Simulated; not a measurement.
**WN2: a vibration from a frozen displacement**

Theory: DFT PBEsol, scalar-relativistic, plane waves, PAW. Cutoff 420 eV, Γ-centred 12×12×8 k-points, Gaussian smearing of 0.05 eV. Spin–orbit coupling is left out, which matters for the heavy elements here. No spin polarisation. Energies are free energies at this smearing, counted from the undisturbed cell; pressure is positive in compression.

Reference structure (as given, not relaxed at this level; it stands at -6.1 GPa, and it needn't be the usual structure):

```
W N
1.0
     2.91641    0.00000    0.00000
    -1.45821    2.52569    0.00000
     0.00000    0.00000    3.90111
W N
1 2
Cartesian
  1.4582 0.8419 1.9506
  0.0000 0.0000 3.1921
  0.0000 0.0000 0.7090
```

Every W atom is moved by x along the Cartesian unit vector (-0.500, -0.866, 0.000); the cell and all other atoms stay fixed. The cell's volume is 28.74 Å³; the moved atoms weigh 183.840 u together and the others 28.014 u. Some rows repeat others by symmetry and weren't run.

```csv
x (Å),ΔE (meV/cell),total force on the moved atoms along the move (eV/Å),pressure (GPa)
-0.5000,2839.58,9.4711,37.2542
-0.4375,2264.25,8.9391,27.6675
-0.3750,1727.54,8.2011,18.9882
-0.3125,1243.59,7.2871,11.5136
-0.2500,818.48,6.2572,5.2769
-0.1875,468.08,4.9046,0.3441
-0.1250,210.00,3.3354,-3.2113
-0.0625,52.79,1.6861,-5.3491
0.0000,0.00,0.0000,-6.0623
0.0625,52.79,-1.6861,-5.3491
0.1250,210.00,-3.3354,-3.2113
0.1875,468.08,-4.9046,0.3441
0.2500,818.48,-6.2572,5.2769
0.3125,1243.59,-7.2871,11.5136
0.3750,1727.54,-8.2011,18.9882
0.4375,2264.25,-8.9391,27.6675
0.5000,2839.58,-9.4711,37.2542
```

What frequency belongs to this motion?

The force constant is k = −dF/dx = 26.978 eV/Å², from the parabola through x = -0.0625, 0 and 0.0625. In every cell the moved atoms swing against the rest, so the mass is μ = m₁m₂/(m₁ + m₂) = 24.310 u, and ν̃ = 521.5 cm⁻¹ × √(|k|/μ) = 549 cm⁻¹, at this cell's pressure of -6.1 GPa. To first order in x, and within 1 %, the force on every atom lies along the move and, within each of the two groups, in proportion to the atom's mass, so this is itself a mode at the zone centre of this cell, taken without macroscopic field (the transverse frequency in a polar insulator).

How far does the harmonic law reach?

At x = -0.500 Å, kx²/2 = 3372.29 meV against the computed 2839.58 meV (-15.8 %): the well softens in this direction at large amplitude.

The pressure changes with x². What does that say about the frequency under compression?

With E = k(V)x²/2, k ∝ V^(−2γ) and x scaling with the cell as V^(1/3), P − P0 = −∂E/∂V = (2γ − 2/3) ΔE/V. At x = 0.1250 Å, V(P − P0) = 28.74 × 2.85104 / 160.2 eV = 511.34 meV and ΔE = 210.00 meV, so γ = 1/3 + V(P − P0)/(2ΔE) = 1.55. This is the Grüneisen parameter of the motion under uniform scaling of the cell: shrinking the cell evenly by 1 % in volume raises the frequency by about 1.55 %.

The gap closes along the scan, which can put kinks into the curve.

Cost: 9 runs of about 1.9 core-minutes in all, on Intel Xeon Platinum 8259CL (Skylake/Cascade Lake) (shared hosts).